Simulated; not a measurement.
A first try at a charge-density difference against the sublattices of ZnPt3, space group Pm-3m, using the program through its Python package.

`znpt3.py`
```python
"""Density of ZnPt3 less that of its sublattices."""

import dft as az
import numpy as np

XC = "pbesol"
SMEARING = "cold"
WIDTH_EV = 0.15
CUTOFF_EV = 460
KMESH = (6, 6, 6)

VECTORS = np.array([
    [3.893, 0.0, 0.0],
    [0.0, 3.893, 0.0],
    [0.0, 0.0, 3.893],
])
SITES = [
    ("Zn", (0.0, 0.0, 0.0)),
    ("Pt", (0.0, 0.5, 0.5)),
    ("Pt", (0.5, 0.0, 0.5)),
    ("Pt", (0.5, 0.5, 0.0)),
]


def crystal_on(cell):
    crystal = az.Crystal(lattice=az.Lattice.of(cell))
    for symbol, position in SITES:
        crystal = crystal.atom(symbol, position)
    return crystal


def main() -> None:
    # same cell, cutoff and mesh for the crystal and its parts
    def solve(crystal):
        return (
            crystal.calculation()
            .functional(XC)
            .occupations(SMEARING, width=WIDTH_EV)
            .relax()
            .elastic("clamped_ion")
            .basis(CUTOFF_EV, grid_basis="typed")
            .kpoints(*KMESH)  # the mesh must be finer for metals
            .density()
            .run(threads=1)
        )


    whole = solve(crystal_on(VECTORS))
    difference = whole.density().channels[0].density_e_per_ang3.copy()
    binding = whole.report["free_energy_ev"]
    for element in ["Zn", "Pt"]:
        part = az.Crystal(lattice=az.Lattice.of(VECTORS))
        for symbol, position in SITES:
            if symbol == element:
                part = part.atom(symbol, position)
        alone = solve(part)
        difference -= alone.density().channels[0].density_e_per_ang3
        binding -= alone.report["free_energy_ev"]
        print(f"{element} sublattice: {alone.report['n_electrons']:g} electrons, {alone.report['n_iterations']} iterations")

    voxel = abs(np.linalg.det(VECTORS)) / difference.size
    print(f"energy of the crystal less its unpolarised sublattices: {binding / len(SITES):.4f} eV/atom")
    print(f"net charge of the difference {difference.sum() * voxel:.5f} e, charge moved {0.5 * np.abs(difference).sum() * voxel:.3f} e")
    print(f"extremes {difference.min():.4f} and {difference.max():.4f} e/A^3")
    for (symbol, position) in SITES:
        index = tuple(int(round(p * n)) % n for p, n in zip(position, difference.shape))
        print(f"  change of the pseudo-density at the grid point nearest {symbol}: {difference[index]:+.4f} e/A^3")


if __name__ == "__main__":
    main()
```

`python znpt3.py` gives:
```text
Traceback (most recent call last):
  File "znpt3.py", line 71, in <module>
    main()
    ~~~~^^
  File "znpt3.py", line 48, in main
    whole = solve(crystal_on(VECTORS))
  File "znpt3.py", line 40, in solve
    .elastic("clamped_ion")
     ~~~~~~~^^^^^^^^^^^^^^^
  ...
dft.errors.InputError: .elastic: this is already a relax run, and a run has one kind. Branch from the calculation before .relax(…) to get a elastic run with the same settings
```
(Library frames cut from the traceback.)

Find the fault and give the corrected script.

The fault: two kinds of run are asked of one calculation. The correction:

```diff
--- before
+++ after
@@ -38,4 +38,2 @@
             .occupations(SMEARING, width=WIDTH_EV)
-            .relax()
-            .elastic("clamped_ion")
             .basis(CUTOFF_EV, grid_basis="typed")
```

After the fix:

Output of `python znpt3.py`:
```text
Zn sublattice: 12 electrons, 9 iterations
Pt sublattice: 54 electrons, 6 iterations
energy of the crystal less its unpolarised sublattices: -0.9838 eV/atom
net charge of the difference -0.00000 e, charge moved 0.390 e
extremes -0.1647 and 0.0847 e/A^3
  change of the pseudo-density at the grid point nearest Zn: +0.0818 e/A^3
  change of the pseudo-density at the grid point nearest Pt: -0.0314 e/A^3
  change of the pseudo-density at the grid point nearest Pt: -0.0314 e/A^3
  change of the pseudo-density at the grid point nearest Pt: -0.0314 e/A^3
```

Caveats:
- No spin polarisation was allowed.
- Spin-orbit coupling, which matters for elements this heavy, is left out.
- Densities and potentials on the grid are those of the valence electrons, and inside the cores they hang on the potentials used.
- The starting cell is as deposited in a crystallographic database; the results hold for this polymorph, which needn't be the stable one.
- Charge moved counts every rearrangement, bonding and polarisation too, and is no transfer between atoms; the bare sublattices are artificial references. Values near the nuclei depend on the potentials.
- Finished in 2.7 s on 1 thread of Intel(R) Xeon(R) 6975P-C (Granite Rapids), with other jobs on the host, peak memory 0.43 GiB.

(Lines on the test bed's own set-up are left out of the output.)
